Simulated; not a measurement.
A plane-wave DFT run (scalar-relativistic PAW potentials unless the input names others): input and command.

```yaml
crystal:
  lattice:
    - [4.8614622616, 0.0, 0.0]
    - [0.0, 4.8614622616, 0.0]
    - [0.0, 0.0, 6.3199009401]
  atoms:
    - { symbol: Xx, position: [0.0, 0.0, 0.0] }
    - { symbol: Ca, position: [0.5, 0.5, 0.5] }
    - { symbol: Cl, position: [0.0, 0.5, 0.5] }
    - { symbol: Cl, position: [0.5, 0.0, 0.5] }
    - { symbol: Cl, position: [0.5, 0.5, 0.0] }
basis:
  ecutwfc: 420
kpoints:
  mp_grid: { grid: [6, 6, 6] }
hamiltonian:
  xc: pbesol
scf:
  occupations: { method: gaussian, width: 0.05 }
  max_iter: 50
output:
  forces: true
  eigenvalues: true
  stress: true
```

```bash
dft run input.yaml --threads 1 --pin off --max-ram 2560MiB --backend cpu --events-out ev --progress --plain --runs-dir out
```

Task: What is wrong with this input?

Result: The program refuses it, because of an unknown element (crystal.atoms[0].symbol: "K" → "Xx"). With the sound run's settings it is accepted.

Abridged log:
```
Error: YAML parse error: error: line 7 column 17: `Xx` is not an element symbol (H … Og, case-exact)
 --> <input>:7:17
  |
5 |     - [0.0, 0.0, 6.3199009401]
6 |   atoms:
7 |     - { symbol: Xx, position: [0.0, 0.0, 0.0] }
  |                 ^ `Xx` is not an element symbol (H … Og, case-exact)
8 |     - { symbol: Ca, position: [0.5, 0.5, 0.5] }
9 |     - { symbol: Cl, position: [0.0, 0.5, 0.5] }
  |
```